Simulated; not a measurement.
**TiC with Sn replacing C, one structure, two calculations**

Cell: a supercell of TiC (rock salt type, Fm-3m) built from a structure deposited in the COD, with the ions relaxed around the defect (PBE).

```cif
data_Ti27SnC26
_symmetry_space_group_name_H-M 'Fm-3m'
_symmetry_Int_Tables_number 225
_cell_length_a 12.9558
_cell_length_b 12.9558
_cell_length_c 12.9558
_cell_angle_alpha 90.000
_cell_angle_beta 90.000
_cell_angle_gamma 90.000
loop_
_atom_site_label
_atom_site_type_symbol
_atom_site_symmetry_multiplicity
_atom_site_Wyckoff_symbol
_atom_site_fract_x
_atom_site_fract_y
_atom_site_fract_z
Ti1 Ti 32 f 0.3332 0.8332 0.8332
Ti2 Ti 24 e 0.5000 0.0000 0.8126
Ti6 Ti 48 h 0.8326 0.1674 0.0000
Ti27 Ti 4 a 0.0000 0.5000 0.5000
Sn Sn 4 b 0.5000 0.0000 0.0000
C29 C 48 i 0.6672 0.1672 0.0000
C32 C 32 f 0.8330 0.1670 0.1670
C42 C 24 e 0.0000 0.5000 0.3379
```

One atom of each set is listed; the run and its k-mesh use a cell of 54 atoms with edges of 9.16, 9.16, 9.16 Å.

First run. Computed with an electronic-structure code: DFT, PBE, plane waves and PAW, scalar-relativistic, 420 eV cutoff, Γ-centred 3×3×3 k-points, Fermi–Dirac smearing 0.01 eV.

| site | V_zz (10²¹ V/m²) | η |
| --- | --- | --- |
| Ti1 | 0.30 | 0.00 |
| Ti2 | 0.79 | 0.00 |
| Ti6 | -1.11 | 0.99 |
| Sn | 0.00 | – |
| C29 | -0.32 | 0.60 |
| C32 | -0.036 | 0.00 |
| C42 | -0.63 | 0.00 |

Second run. The same atoms and settings, except that the functional is r2SCAN and the cutoff is 500 eV.

Q: What does the second run give?

A: 

```csv
site,V_zz,η,change of V_zz
Ti1,0.30,0.00,0.00
Ti2,0.76,0.00,-0.03
Ti6,1.05,0.89,–
Sn,0.00,–,0.00
C29,-0.31,0.82,+0.01
C32,-0.041,0.00,0.00
C42,-0.58,0.00,+0.05
```

The largest change of V_zz along a kept axis is on C42, from -0.63 to -0.58. In per cent, |V_zz| changes by -4 on Ti, -8 on C (all sites that start above 0.5, bar those whose gradient vanishes or changes sign or whose main axis turns by over 40°). Where |V_zz| stays above 0.1 and the axes keep their order, η moves most on C29, from 0.60 to 0.82. On Ti6 the largest principal value lies along another axis in the second run, so the two V_zz can't be compared directly. Other sites without a gradient aren't listed. Isomer shifts (Sn against SnO₂, from the density at the nucleus and a line fitted to measured compounds for each functional; the lines scatter by about 0.1 mm/s, so smaller changes between functionals mean little): Sn 2.69 → 2.77 mm/s.

The defect repeats with the cell of 54 atoms, so it feels its images: sites between two images don't show the values beside a lone defect, and zeros or small values of η there can come from the images' arrangement. The relaxation keeps the site symmetry m-3m of the start, so the impurity can't leave its site; a start off the site could end lower.
For the first run: With a gap of 0.2 eV on this mesh, small gradients can still move by 0.1 × 10²¹ V/m² or more as the k-mesh gets denser. The cell keeps the host's lattice, where the PBE pressure is 12 GPa.
For the second run: With a gap of 0.3 eV on this mesh, small gradients can still move by 0.1 × 10²¹ V/m² or more as the k-mesh gets denser. The cell keeps the host's lattice, where the r2SCAN pressure is 11 GPa.

Of two timed runs behind this (inputs of 54 atoms), the shorter took 3.8 min of wall time and the longer 5.8 min, on one thread of Arm Neoverse V1. Launch command: `dft run input.yaml --threads 1 --pin off --max-ram 3072MiB --backend cpu --events-out ev --progress --plain --runs-dir out`. The machines were shared, and the program was a development build.
